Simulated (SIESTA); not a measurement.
Runs of SIESTA 5.4.2 on SnS. It takes space group Cmcm (No. 63, orthorhombic). The conventional cell has a = 4.148 Å, b = 11.480 Å, c = 4.177 Å, α = 90.00°, β = 90.00°, γ = 90.00°. Sn (site symmetry m2m) is surrounded by 5 S at 2.63 to 2.96 Å. S (site symmetry m2m) has 5 Sn at 2.63 to 2.96 Å as nearest neighbours. Measurements of this composition are mostly on another form, of space group No. 62.

```csv
task,level,potentials or basis,gap on the mesh (eV),pressure (GPa),largest force (eV/Å)
band structure,vdW-DF-cx,"PseudoDojo 0.4 standard (PBE files), DZP (energy shift 0.003 Ry; two zetas on semicore shells)",0.82,-2.2,(b)
band structure,PBEsol,"PseudoDojo 0.4 standard (PBEsol files), DZP (energy shift 0.003 Ry; two zetas on semicore shells)",0.76,(c),0.28
band structure,LDA,"PseudoDojo 0.4 standard (LDA files), DZP (energy shift 0.003 Ry; two zetas on semicore shells)",0.78,-4.7,0.37
band structure,AM05,"PseudoDojo 0.4 standard (PBEsol files), DZP (energy shift 0.003 Ry; two zetas on semicore shells)",(a),-3.0,0.33
band structure,BLYP,"PseudoDojo 0.4 standard (PBE files), DZP (energy shift 0.003 Ry; two zetas on semicore shells)",0.95,4.0,0.21
```

Alike in all rows: no spin polarisation; cell as given; k mesh 7 × 7 × 7; smearing fermi-dirac 0.05 eV; grid cutoff 500 Ry; energy shift 0.003 Ry.

Q: Estimate the missing entries.

A: (a) 0.79; (b) 0.19; (c) -3.3.

Caveats: spin-orbit coupling is left out, which moves the levels of the heavy elements; the mesh misses the band edges, which the band path finds closer together; the cell was measured hot, at 905 K; the basis of atomic orbitals isn't converged, which shifts pressures, moduli and gaps; the potentials were made for another functional, which shifts forces and pressure (some runs).

A k mesh can miss the band edges, and the runs leave out spin-orbit coupling on Sn.

Wall times with 4 atoms in the input: BLYP band structure, 1.7 min; AM05 band structure, 1.8 min; vdW-DF-cx band structure, 2.7 min; PBEsol band structure, 2.7 min; LDA band structure, 2.7 min. They ran on one thread of AMD EPYC 7R43 (Zen 3) or Intel Xeon Platinum 8488C (Sapphire Rapids). Launch command of the longest: `siesta SnS.fdf > SnS.out 2>&1`. The times give a sense of scale, and aren't a controlled comparison. The hosts were shared with other jobs, which can slow a run.
